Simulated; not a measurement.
# Tl: a listed cell, distorted in several ways

A set of self-consistent runs on Tl under random distortions, further strains and shifts, swapped elements, distortions that keep the symmetry, other functionals, to map its energy surface near the listed cell.

Program: an electronic-structure code. Level of theory: DFT PBE, scalar-relativistic, plane waves, PAW. These are calculated values, not measurements.

### Step 1. The structure to begin with

It takes space group Fm-3m (No. 225, cubic). Conventional cell: a = 4.933 Å, b = 4.933 Å, c = 4.933 Å, α = 90.00°, β = 90.00°, γ = 90.00°. Around Tl (site symmetry m-3m) lie 12 Tl at 3.49 Å.

As a file:

```xyz
1
Lattice="0.0000 2.4663 2.4663 2.4663 0.0000 2.4663 2.4663 2.4663 0.0000" Properties=species:S:1:pos:R:3 pbc="T T T"
Tl    0.0000    0.0000    0.0000
```

The structure comes from the Materials Project (structure only).

### Step 2. Substitution of an element, cell strained: Tl → Sc, first probe

The change: Sc takes all sites of Tl, and lengths are scaled by 1.103 as a first guess of the size; strain xx, yy, zz, yz, xz, xy = +4.0, +4.0, +4.0, +0.0, +0.0, +0.0 %.

Input file input.yaml:

```yaml
crystal:
  lattice:
    - [0.0, 2.8299037437, 2.8299037437]
    - [2.8299037437, 0.0, 2.8299037437]
    - [2.8299037437, 2.8299037437, 0.0]
  atoms:
    - { symbol: Sc, position: [0.0, 0.0, 0.0] }
basis:
  ecutwfc: 420
kpoints:
  mp_grid: { grid: [6, 6, 6] }
hamiltonian:
  xc: pbe
scf:
  occupations: { method: gaussian, width: 0.1 }
output:
  forces: true
  stress: true
  eigenvalues: true
```

Launch:

```console
$ dft run input.yaml --threads 1 --pin off --max-ram 1331MiB --backend cpu --events-out ev --progress --plain --runs-dir out
```

The program printed (excerpt; [...] marks lines left out):

```text
[...]
SCF converged after 6 iterations
Free energy (F): -2134.664671 eV
[...]
E sigma→0 (E₀):  -2134.656469 eV
Entropy (-TS):   -0.016404 eV (-16.404 meV/atom)
Fermi energy:    3.922842 eV
[...]
--- Forces (eV/Å), atoms counted from 1 ---
  atom   1  Sc    -0.00000000     0.00000000    -0.00000000
[...]
--- Stress (GPa, compression-positive) ---
      -10.658753       0.000000      -0.000000
       -0.000000     -10.658753       0.000000
        0.000000       0.000000     -10.658753
  P = ⅓ Tr σ = -10.6588 GPa (-106.588 kbar)
--- Band table (eV; the first three rows and the last of 16) ---
  k-point 0: bands = ["-46.9760", "-25.5147", "-25.5147", "-25.5147", "0.0873", "4.6721", "4.6721", "4.6721", "5.2451", "5.2451"]
[...]
```

Run time: 1.6 s. Hardware: 1 thread of an x86-64 CPU, shared host; peak memory 0.3 GiB.

### Step 3. One element swapped, cell strained: Tl → Sc

input.yaml: that of step 2 with these lines changed.

```diff
@@ -10,3 +10,3 @@
 kpoints:
-  mp_grid: { grid: [6, 6, 6] }
+  mp_grid: { grid: [14, 14, 14] }
 hamiltonian:
```

Launch:

```console
$ dft run input.yaml --threads 1 --pin off --max-ram 1331MiB --backend cpu --events-out ev --progress --plain --runs-dir out
```

The program printed (excerpt; [...] marks lines left out):

```text
Warning: RAYON_NUM_THREADS=1 ignored (pool sized by the plan → 1); use --threads N
[...]
Pseudopotentials: kind: paw
Pseudopotential: Sc, paw, valence charge 11, recommended cutoff 420 eV (normal), Sc.paw
Functional definition: PBE
[...]
Crystal: 1 atoms, lattice volume = 45.326 Å³
Basis set: ecut = 420 eV, 893 PW (Γ), exchange–correlation on 54×54×54 points (8 copies of the dense FFT grid, shifted against one another)
Bands: 10, of which v1, the nominal top of the filled ones, is band 6 counted from 1 (5 counted from 0)
Symmetry: 48 space group operations
Space group: Fm-3m (ITA 225), of the structure as read, at distance tolerance 3.6e-5 Å
k-points: 104 of 2744
[...]
SCF iter   1: F=—  HF=-2134.661366 eV  |F-HF|=—  |Δ(HF+E_count)|=         —  Δρ=1.02e-3  dr2=6.76e-4  ethr=1.77e-3  ⟨swp⟩=4.0  Hψ=5297  notcnv=0
[...]
SCF iter   6: F=-2134.661432 eV  HF=-2134.661432 eV  |F-HF|=4.13e-9  |Δ(HF+E_count)|=   1.50e-8  Δρ=2.97e-6  dr2=5.73e-9  ethr=1.26e-10  ⟨swp⟩=2.2  Hψ=3176  notcnv=0
[...]
SCF converged after 6 iterations
Free energy (F): -2134.661432 eV
[...]
E sigma→0 (E₀):  -2134.651939 eV
Entropy (-TS):   -0.018987 eV (-18.987 meV/atom)
Fermi energy:    3.924632 eV
[...]
--- Forces (eV/Å), atoms counted from 1 ---
  atom   1  Sc    -0.00000000     0.00000000    -0.00000000
[...]
--- Stress (GPa, compression-positive) ---
      -10.637329       0.000000       0.000000
       -0.000000     -10.637329      -0.000000
       -0.000000       0.000000     -10.637329
  P = ⅓ Tr σ = -10.6373 GPa (-106.373 kbar)
--- Band table (eV; the first three rows and the last of 104) ---
  k-point 0: bands = ["-46.9746", "-25.5133", "-25.5133", "-25.5133", "0.0875", "4.6723", "4.6723", "4.6723", "5.2478", "5.2478"]
[...]
```

Wall time 4.8 s (1 thread of an x86-64 CPU, shared host); peak memory 0.35 GiB.

### Step 4. A random distortion, cell strained

The change: strain xx, yy, zz, yz, xz, xy = +3.7, +3.1, +2.9, +0.3, +0.0, +0.3 %.

Input file input.yaml:

```yaml
crystal:
  lattice:
    - [0.008854165, 2.549604913, 2.5447955476]
    - [2.5593716243, 0.0151679986, 2.5384817141]
    - [2.5669432919, 2.5508627471, 0.007596331]
  atoms:
    - { symbol: Tl, position: [0.0, 0.0, 0.0] }
basis:
  ecutwfc: 420
kpoints:
  mp_grid: { grid: [12, 12, 12] }
hamiltonian:
  xc: pbe
scf:
  occupations: { method: gaussian, width: 0.1 }
output:
  forces: true
  stress: true
  eigenvalues: true
  populations: true
```

Launch:

```console
$ dft run input.yaml --threads 1 --pin off --max-ram 1331MiB --backend cpu --events-out ev --progress --plain --runs-dir out
```

The program printed (excerpt; [...] marks lines left out):

```text
Warning: RAYON_NUM_THREADS=1 ignored (pool sized by the plan → 1); use --threads N
[...]
[... 1 set-up line as earlier in the session ...]
Pseudopotential: Tl, paw, valence charge 13, recommended cutoff 420 eV (normal), Tl.paw
[... 1 set-up line as earlier in the session ...]
[...]
Crystal: 1 atoms, lattice volume = 33.022 Å³
Basis set: ecut = 420 eV, 637 PW (Γ), exchange–correlation on 50×50×50 points (8 copies of the dense FFT grid, shifted against one another)
Bands: 11, of which v1, the nominal top of the filled ones, is band 7 counted from 1 (6 counted from 0)
Symmetry: 2 space group operations
Space group: P-1 (ITA 2), of the structure as read, at distance tolerance 3.2e-5 Å
k-points: 868 of 1728
[...]
SCF iter   1: F=—  HF=-11444.124004 eV  |F-HF|=—  |Δ(HF+E_count)|=         —  Δρ=6.70e-4  dr2=1.65e-4  ethr=1.77e-3  ⟨swp⟩=5.4  Hψ=60396  notcnv=0
[...]
SCF iter   6: F=-11444.123503 eV  HF=-11444.123503 eV  |F-HF|=4.29e-9  |Δ(HF+E_count)|=   8.39e-9  Δρ=7.48e-6  dr2=1.36e-8  ethr=4.94e-10  ⟨swp⟩=3.9  Hψ=32989  notcnv=0
[...]
SCF converged after 6 iterations
Free energy (F): -11444.123503 eV
[...]
E sigma→0 (E₀):  -11444.121164 eV
Entropy (-TS):   -0.004678 eV (-4.678 meV/atom)
Fermi energy:    8.424581 eV
[...]
--- Forces (eV/Å), atoms counted from 1 ---
  atom   1  Tl     0.00000000     0.00000000     0.00000000
[...]
--- Stress (GPa, compression-positive) ---
       -1.290163      -0.014751      -0.014623
       -0.014751      -1.333372       0.014711
       -0.014623       0.014711      -1.346491
  P = ⅓ Tr σ = -1.3233 GPa (-13.233 kbar)
--- Band table (eV; the first three rows and the last of 868) ---
  k-point 0: bands = ["-2.9729", "-2.9618", "-2.9548", "-2.7788", "-2.7693", "-0.6344", "17.4745", "17.5816", "17.6669", "19.2071", "21.0727"]
[...]
--- Löwdin populations: 1 site ---
  site symbol       q [e]
     0     Tl     12.9850
  spilling = 0.001152 (of n_electrons = 13.000000)
```

It took 43 s on 1 thread of an x86-64 CPU, shared host; peak memory 0.56 GiB.

Per atom:

```tsv
atom	Löwdin electrons
Tl1	12.99
```

### Step 5. Another functional, on a distorted cell: r2SCAN

The change: strain xx, yy, zz, yz, xz, xy = -0.5, -0.5, -0.5, +0.0, +0.0, +0.0 %.

Input file input.yaml:

```yaml
crystal:
  lattice:
    - [0.0, 2.4550453902, 2.4550453902]
    - [2.4550453902, 0.0, 2.4550453902]
    - [2.4550453902, 2.4550453902, 0.0]
  atoms:
    - { symbol: Tl, position: [0.0, 0.0, 0.0] }
basis:
  ecutwfc: 500
kpoints:
  mp_grid: { grid: [14, 14, 14] }
hamiltonian:
  xc: r2scan
scf:
  occupations: { method: gaussian, width: 0.1 }
output:
  forces: true
  stress: true
  eigenvalues: true
  populations: true
```

Launch:

```console
$ dft run input.yaml --threads 1 --pin off --max-ram 1331MiB --backend cpu --events-out ev --progress --plain --runs-dir out
```

The program printed (excerpt; [...] marks lines left out):

```text
Warning: RAYON_NUM_THREADS=1 ignored (pool sized by the plan → 1); use --threads N
[...]
[... 1 set-up line as earlier in the session ...]
Pseudopotential: Tl, paw, valence charge 13, recommended cutoff 500 eV (meta_gga), Tl.paw
Functional definition: r2SCAN
[...]
Crystal: 1 atoms, lattice volume = 29.594 Å³
Basis set: ecut = 500 eV, 749 PW (Γ), exchange–correlation on 108×108×108 points (64 copies of the dense FFT grid, shifted against one another)
Bands: 11, of which v1, the nominal top of the filled ones, is band 7 counted from 1 (6 counted from 0)
[... 1 set-up line as earlier in the session ...]
Space group: Fm-3m (ITA 225), of the structure as read, at distance tolerance 3.1e-5 Å
k-points: 104 of 2744
[...]
SCF iter   1: F=—  HF=-11458.572672 eV  |F-HF|=—  |Δ(HF+E_count)|=         —  Δρ=7.91e-3  dr2=1.58e-2  dr2_τ=5.92e-3  ethr=1.77e-3  ⟨swp⟩=5.4  Hψ=7430  notcnv=0
[...]
SCF iter   6: F=-11458.568143 eV  HF=-11458.568143 eV  |F-HF|=5.95e-10  |Δ(HF+E_count)|=   3.43e-9  Δρ=1.71e-6  dr2=1.01e-9  dr2_τ=9.25e-11  ethr=5.57e-11  ⟨swp⟩=3.6  Hψ=4082  notcnv=0
[...]
SCF converged after 6 iterations
Free energy (F): -11458.568143 eV
[...]
E sigma→0 (E₀):  -11458.566558 eV
Entropy (-TS):   -0.003168 eV (-3.168 meV/atom)
Fermi energy:    9.885942 eV
[...]
--- Forces (eV/Å), atoms counted from 1 ---
  atom   1  Tl    -0.00000000     0.00000000     0.00000000
[...]
--- Stress (GPa, compression-positive) ---
        0.296182       0.000000       0.000000
        0.000000       0.296182       0.000000
       -0.000000       0.000000       0.296182
  P = ⅓ Tr σ = 0.2962 GPa (2.962 kbar)
--- Band table (eV; the first three rows and the last of 104) ---
  k-point 0: bands = ["-2.2782", "-2.2782", "-2.2782", "-2.0185", "-2.0185", "-0.3227", "20.1995", "20.1995", "20.1995", "21.3678", "24.6745"]
[...]
--- Löwdin populations: 1 site ---
  site symbol       q [e]
     0     Tl     12.9825
  spilling = 0.001343 (of n_electrons = 13.000000)
```

Wall time 10 s (1 thread of an x86-64 CPU, shared host); peak memory 0.41 GiB.

By site:

```tsv
atom	Löwdin electrons
Tl1	12.98
```

### Step 6. A distortion of lower symmetry

What differs from the listed cell: strain xx, yy, zz, yz, xz, xy = +3.9, +3.9, +3.9, +1.0, +1.0, +1.0 %.

Input file input.yaml:

```yaml
crystal:
  lattice:
    - [0.0493268247, 2.5872659437, 2.5872659437]
    - [2.5872659437, 0.0493268247, 2.5872659437]
    - [2.5872659437, 2.5872659437, 0.0493268247]
  atoms:
    - { symbol: Tl, position: [0.0, 0.0, 0.0] }
basis:
  ecutwfc: 420
kpoints:
  mp_grid: { grid: [12, 12, 12] }
hamiltonian:
  xc: pbe
scf:
  occupations: { method: gaussian, width: 0.1 }
output:
  forces: true
  stress: true
  eigenvalues: true
  populations: true
```

Launch:

```console
$ dft run input.yaml --threads 1 --pin off --max-ram 1331MiB --backend cpu --events-out ev --progress --plain --runs-dir out
```

The program printed (excerpt; [...] marks lines left out):

```text
Warning: RAYON_NUM_THREADS=1 ignored (pool sized by the plan → 1); use --threads N
[...]
[... 3 set-up lines as earlier in the session ...]
[...]
Crystal: 1 atoms, lattice volume = 33.648 Å³
Basis set: ecut = 420 eV, 653 PW (Γ), exchange–correlation on 50×50×50 points (8 copies of the dense FFT grid, shifted against one another)
Bands: 11, of which v1, the nominal top of the filled ones, is band 7 counted from 1 (6 counted from 0)
Symmetry: 12 space group operations
Space group: R-3m (ITA 166), of the structure as read, at distance tolerance 3.2e-5 Å
k-points: 189 of 1728
[...]
SCF iter   1: F=—  HF=-11444.117731 eV  |F-HF|=—  |Δ(HF+E_count)|=         —  Δρ=6.97e-4  dr2=1.93e-4  ethr=1.77e-3  ⟨swp⟩=5.4  Hψ=13065  notcnv=0
[...]
SCF iter   6: F=-11444.117269 eV  HF=-11444.117269 eV  |F-HF|=2.84e-8  |Δ(HF+E_count)|=   1.43e-7  Δρ=1.52e-5  dr2=6.40e-8  ethr=7.69e-10  ⟨swp⟩=4.1  Hψ=7297  notcnv=0
[...]
SCF converged after 6 iterations
Free energy (F): -11444.117269 eV
[...]
E sigma→0 (E₀):  -11444.114891 eV
Entropy (-TS):   -0.004756 eV (-4.756 meV/atom)
Fermi energy:    8.220405 eV
[...]
--- Forces (eV/Å), atoms counted from 1 ---
  atom   1  Tl     0.00000000     0.00000000     0.00000000
[...]
--- Stress (GPa, compression-positive) ---
       -1.652252      -0.068161      -0.068161
       -0.068161      -1.652252      -0.068161
       -0.068161      -0.068161      -1.652252
  P = ⅓ Tr σ = -1.6523 GPa (-16.523 kbar)
--- Band table (eV; the first three rows and the last of 189) ---
  k-point 0: bands = ["-3.2034", "-3.1674", "-3.1674", "-2.9968", "-2.9968", "-0.7577", "16.7182", "17.4092", "17.4092", "18.9977", "20.4373"]
[...]
--- Löwdin populations: 1 site ---
  site symbol       q [e]
     0     Tl     12.9855
  spilling = 0.001117 (of n_electrons = 13.000000)
```

Run time: 9.6 s. Hardware: 1 thread of an x86-64 CPU, shared host; peak memory 0.35 GiB.

By site:

```tsv
atom	Löwdin electrons
Tl1	12.99
```

[end of part 1 of 2]
